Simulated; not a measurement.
# Calculated with an electronic-structure code: MgCl₂, vacancy hop by nudged elastic band

input.yaml:

```yaml
crystal:
  lattice:
    - [3.56287966, 6.17108859, -1.77e-06]
    - [-3.56287966, 6.17108859, -1.77e-06]
    - [0.0, -4.11405573, 11.62188918]
  atoms:
    - { symbol: Cl, position: [0.14096884, 0.13760342, 0.40881775] }
    - { symbol: Cl, position: [0.3599765, 0.36833845, 0.09193816] }
    - { symbol: Mg, position: [0.00604868, -0.00688337, -0.00091191] }
    - { symbol: Cl, position: [0.13691914, 0.13813269, 0.91322219] }
    - { symbol: Cl, position: [0.36008416, 0.36260677, 0.5913952] }
    - { symbol: Mg, position: [0.00326355, -0.00302477, 0.50328289] }
    - { symbol: Cl, position: [0.13458472, 0.64068472, 0.41050221] }
    - { symbol: Mg, position: [0.0022729, 0.49796419, 0.00217377] }
    - { symbol: Cl, position: [0.13285955, 0.64212421, 0.91026368] }
    - { symbol: Cl, position: [0.36098702, 0.86789678, 0.59175714] }
    - { symbol: Mg, position: [0.00364185, 0.5039266, 0.49945958] }
    - { symbol: Cl, position: [0.64141036, 0.1362456, 0.41159339] }
    - { symbol: Cl, position: [0.86850449, 0.36321777, 0.09092413] }
    - { symbol: Mg, position: [0.50235234, -0.00595451, -0.00322639] }
    - { symbol: Cl, position: [0.63809978, 0.13642522, 0.91082051] }
    - { symbol: Cl, position: [0.86620597, 0.36354967, 0.59115402] }
    - { symbol: Mg, position: [0.50065158, 0.00265207, 0.50007678] }
    - { symbol: Cl, position: [0.63930027, 0.63733088, 0.41065289] }
    - { symbol: Cl, position: [0.86561356, 0.86163342, 0.09075841] }
    - { symbol: Mg, position: [0.50322629, 0.5015859, 0.00064721] }
    - { symbol: Cl, position: [0.63881789, 0.63286537, 0.91023603] }
    - { symbol: Cl, position: [0.85899046, 0.86579282, 0.59061137] }
    - { symbol: Mg, position: [0.49859654, 0.50183463, 0.49735945] }
kpoints:
  mp_grid: { grid: [2, 2, 2] }
magnetization:
  spin_polarized: false
scf:
  occupations: { method: fermi_dirac, width: 0.05 }
hamiltonian:
  pseudopotentials: { kind: paw }
  xc: pbe
basis:
  ecutwfc: 420
neb:
  images: 5
  relax_end_points: true
  climbing: true
  f_tol: 0.05
  max_iterations: 40
  order_check: false
  final_atoms:
    - { symbol: Cl, position: [0.14096884, 0.13760342, 0.40881775] }
    - { symbol: Cl, position: [0.3599765, 0.36833845, 0.09193816] }
    - { symbol: Mg, position: [0.00604868, -0.00688337, -0.00091191] }
    - { symbol: Cl, position: [0.13691914, 0.13813269, 0.91322219] }
    - { symbol: Cl, position: [0.36008416, 0.36260677, 0.5913952] }
    - { symbol: Mg, position: [0.00326355, -0.00302477, 0.50328289] }
    - { symbol: Cl, position: [0.13458472, 0.64068472, 0.41050221] }
    - { symbol: Mg, position: [0.0022729, 0.49796419, 0.00217377] }
    - { symbol: Cl, position: [0.13285955, 0.64212421, 0.91026368] }
    - { symbol: Cl, position: [0.36098702, 0.86789678, 0.59175714] }
    - { symbol: Mg, position: [0.00364185, 0.5039266, 0.49945958] }
    - { symbol: Cl, position: [0.64141036, 0.1362456, 0.41159339] }
    - { symbol: Cl, position: [0.86850449, 0.36321777, 0.09092413] }
    - { symbol: Mg, position: [0.50235234, -0.00595451, -0.00322639] }
    - { symbol: Cl, position: [0.63809978, 0.13642522, 0.91082051] }
    - { symbol: Cl, position: [0.86620597, 0.36354967, 0.59115402] }
    - { symbol: Mg, position: [0.50065158, 0.00265207, 0.50007678] }
    - { symbol: Cl, position: [0.63930027, 0.63733088, 0.41065289] }
    - { symbol: Cl, position: [1.36498494, 0.86077461, 0.08962996] }
    - { symbol: Mg, position: [0.50322629, 0.5015859, 0.00064721] }
    - { symbol: Cl, position: [0.63881789, 0.63286537, 0.91023603] }
    - { symbol: Cl, position: [0.85899046, 0.86579282, 0.59061137] }
    - { symbol: Mg, position: [0.49859654, 0.50183463, 0.49735945] }
```

Run with:

```bash
dft run input.yaml --threads 4 --pin off --max-ram 8192MiB --backend cpu --events-out ev --progress --plain --runs-dir out
```

Origin of the cell: a database entry, scaled a little.

The cell is 2×2×2 cells of MgCl2 with one Cl taken out; atom 19 (Cl) hops into the empty site, 3.56 Å away before the end points are relaxed. All atoms were shaken by about 0.02 Å first.

Output (shortened):

```
Warning: neb: disabling space-group detection — the band's intermediate images generally break the endpoint symmetry, so no spatial operation reduces the k-mesh or symmetrises the density, ex […]
Pseudopotentials: kind: paw
Pseudopotential: Cl, paw, valence charge 7, recommended cutoff 420 eV (normal), Cl.paw
Pseudopotential: Mg, paw, valence charge 10, recommended cutoff 420 eV (normal), Mg.paw
Functional definition: PBE
  exchange = pbe_x(kappa = kappa, mu = beta*pi^2/3)
  correlation = pbe_c(beta = beta)
parallel-image band execution: 2 concurrent image workers
NEB image 0
Crystal: 23 atoms, lattice volume = 511.057 Å³
Basis set: ecut = 420 eV, 10011 PW (Γ), exchange–correlation on 96×96×180 points (8 copies of the dense FFT grid, shifted against one another)
Bands: 116, of which v1, the nominal top of the filled ones, is band 93 counted from 1 (92 counted from 0)
[… 6 lines left out …]
Initial density: superposition of atomic densities (neutral atoms: chi_scale 0, normalization atom), corrected by the library's trained network
Functional: x = pbe(κ = 0.804, μ = 0.219515), c = pbe(β = 0.066725)
SCF iter   1: F=—  HF=-31614.502768 eV  Δρ=2.30e-3  dr2=1.08e-1  defer=28
SCF iter   2: F=—  HF=-31614.457426 eV  Δρ=2.08e-3  dr2=7.04e-2  defer=114
SCF iter   3: F=—  HF=-31614.453159 eV  Δρ=1.55e-3  dr2=3.70e-2  defer=114
[… 10 lines left out …]
SCF iter  14: F=—  HF=-31614.445595 eV  Δρ=4.16e-6  dr2=1.92e-7  defer=114
SCF iter  15: F=—  HF=-31614.445595 eV  Δρ=3.32e-6  dr2=1.28e-7
SCF iter  16: F=-31614.445595 eV  HF=-31614.445595 eV  Δρ=2.67e-6  dr2=9.21e-8
NEB iter   1: max|band force component| = 1.364e1 eV/Å  barrier→ = 4.4753 eV  barrier← = 4.4753 eV  Δτ_max = 0.2000 Å  (105 SCF iters)
NEB iter   2: max|band force component| = 3.569e0 eV/Å  barrier→ = 1.8110 eV  barrier← = 1.8110 eV  Δτ_max = 0.1992 Å  (79 SCF iters)
NEB iter   3: max|band force component| = 1.630e0 eV/Å  barrier→ = 1.4726 eV  barrier← = 1.4726 eV  Δτ_max = 0.1742 Å  (86 SCF iters)
NEB iter   4: max|band force component| = 6.119e-1 eV/Å  barrier→ = 1.2818 eV  barrier← = 1.2818 eV  Δτ_max = 0.0517 Å  (81 SCF iters)
NEB iter   5: max|band force component| = 2.369e-1 eV/Å  barrier→ = 1.2249 eV  barrier← = 1.2249 eV  CI = image 3  Δτ_max = 0.0861 Å  (54 SCF iters)
NEB iter   6: max|band force component| = 1.766e-1 eV/Å  barrier→ = 1.1801 eV  barrier← = 1.1801 eV  CI = image 3  Δτ_max = 0.0639 Å  (65 SCF iters)
NEB iter   7: max|band force component| = 1.521e-1 eV/Å  barrier→ = 1.1586 eV  barrier← = 1.1586 eV  CI = image 3  Δτ_max = 0.0497 Å  (63 SCF iters)
NEB iter   8: max|band force component| = 1.048e-1 eV/Å  barrier→ = 1.1466 eV  barrier← = 1.1465 eV  CI = image 3  Δτ_max = 0.0277 Å  (57 SCF iters)
NEB iter   9: max|band force component| = 6.520e-2 eV/Å  barrier→ = 1.1429 eV  barrier← = 1.1429 eV  CI = image 3  Δτ_max = 0.0769 Å  (54 SCF iters)
NEB iter  10: max|band force component| = 8.325e-2 eV/Å  barrier→ = 1.1440 eV  barrier← = 1.1440 eV  CI = image 3  Δτ_max = 0.0384 Å  (59 SCF iters)
NEB iter  11: max|band force component| = 9.662e-2 eV/Å  barrier→ = 1.1442 eV  barrier← = 1.1442 eV  CI = image 3  Δτ_max = 0.0191 Å  (63 SCF iters)
NEB iter  12: max|band force component| = 5.800e-2 eV/Å  barrier→ = 1.1418 eV  barrier← = 1.1418 eV  CI = image 3  Δτ_max = 0.0384 Å  (58 SCF iters)
NEB iter  13: max|band force component| = 3.426e-2 eV/Å  barrier→ = 1.1409 eV  barrier← = 1.1409 eV  CI = image 3  Δτ_max = 0.0247 Å  (60 SCF iters)
NEB iter  14: max|band force component| = 3.745e-2 eV/Å  barrier→ = 1.1406 eV  barrier← = 1.1406 eV  CI = image 3  Δτ_max = 0.0000 Å  (8 SCF iters)
--- NEB band (7 images, 14 band iterations, 892 SCF iterations, 121 more in tests of the images' electronic states and relaxations of end points) ---
  forward barrier  = 1.140616 eV
  backward barrier = 1.140601 eV
  lagrangian_above_aufbau_ev (what the smearing adds, to first order; not taken off the barriers): saddle image -0.003774 eV, end points -0.044201 and -0.044190 eV
  climbing image's point = of an order that was not read
  energies are F+E_penalty+E_count in eV, relative to image 0
  image     s (Å)  Δ vs image 0  max|band force component| (eV/Å)
      0    0.0000      0.000000                                 —
      1    0.7008      0.210517                          3.426e-2
      2    1.4014      0.754151                          3.745e-2
  *   3    2.1040      1.140616                          2.072e-2
      4    2.8068      0.754027                          3.707e-2
      5    3.5075      0.210364                          3.353e-2
      6    4.2084      0.000015                                 —
```

The converged band:

| image | path over all atoms (Å) | ΔF (eV) | Cl x | y | z (Å) |
| --- | --- | --- | --- | --- | --- |
| 0 | 0.00 | 0.000 | 0.01 | 10.29 | 1.44 |
| 1 | 0.70 | 0.211 | 0.38 | 10.63 | 1.47 |
| 2 | 1.40 | 0.754 | 0.82 | 11.12 | 1.57 |
| 3 | 2.10 | 1.141 | 1.19 | 11.66 | 1.59 |
| 4 | 2.81 | 0.754 | 1.48 | 12.26 | 1.57 |
| 5 | 3.51 | 0.210 | 1.67 | 12.88 | 1.47 |
| 6 | 4.21 | 0.000 | 1.79 | 13.37 | 1.44 |

Highest image (3), forces in eV/Å:

```xyz
23
Lattice="3.563 6.171 0.000 -3.563 6.171 0.000 0.000 -4.114 11.622" Properties=species:S:1:pos:R:3:forces:R:3 pbc="T T T" image=3
Cl   -0.095    0.063    4.469   -0.004    0.002    0.012
Cl    0.302    3.948    1.456   -0.005    0.003   -0.007
Mg   -0.059    0.043   -0.235    0.006   -0.003    0.011
Cl    0.055   -2.005   10.255    0.002    0.001   -0.008
Cl   -0.065    2.118    7.210    0.000    0.000    0.007
Mg   -0.069   -2.005    5.828   -0.001    0.000    0.000
Cl   -1.859    3.136    4.421    0.000   -0.001    0.003
Mg   -1.769    3.197    0.179    0.001    0.002    0.003
Cl   -1.703    0.992   10.165   -0.002    0.001   -0.004
Cl   -1.839    5.185    7.210    0.000    0.000    0.007
Mg   -1.859    1.082    5.839    0.000    0.000   -0.001
Cl    1.736    3.121    4.421    0.004   -0.002    0.005
Cl    1.774    7.213    1.406    0.001   -0.001   -0.003
Mg    1.948    2.998   -0.037   -0.002    0.001   -0.006
Cl    1.772    0.968   10.255    0.000   -0.002   -0.008
Cl    1.704    5.181    7.210    0.000    0.000    0.007
Mg    1.710    1.075    5.828    0.000    0.001    0.000
Cl   -0.075    6.226    4.421    0.001    0.001    0.003
Cl    1.194   11.662    1.586    0.003   -0.002   -0.021
Mg   -0.083    6.118    0.179   -0.001   -0.002    0.003
Cl    0.143    4.040   10.234    0.000    0.000   -0.007
Cl   -0.071    8.278    7.226   -0.001    0.000    0.004
Mg   -0.062    4.159    5.798    0.000    0.000    0.001
```

Barrier of this path: 1.14 eV forwards, 1.14 eV backwards, after 14 band iterations.

Caveats: no moments, though an odd count or open d shells may carry them; the k mesh is coarse if the cell is a metal; a small cell with a neutral vacancy and no spin, whose shape can make like sites unlike; the cell is held at a rescaled volume, and strain moves barriers; the hop was drawn among near neighbours and need not be the easiest path; few images and a loose tolerance, and neither the top nor the ends were tested for their order.

It ran for 19 min on 4 threads of Intel(R) Xeon(R) Platinum 8259CL CPU @ 2.50GHz (Skylake/Cascade Lake), with other jobs on the host, peak memory 2.6 GiB, from the program's own first density.
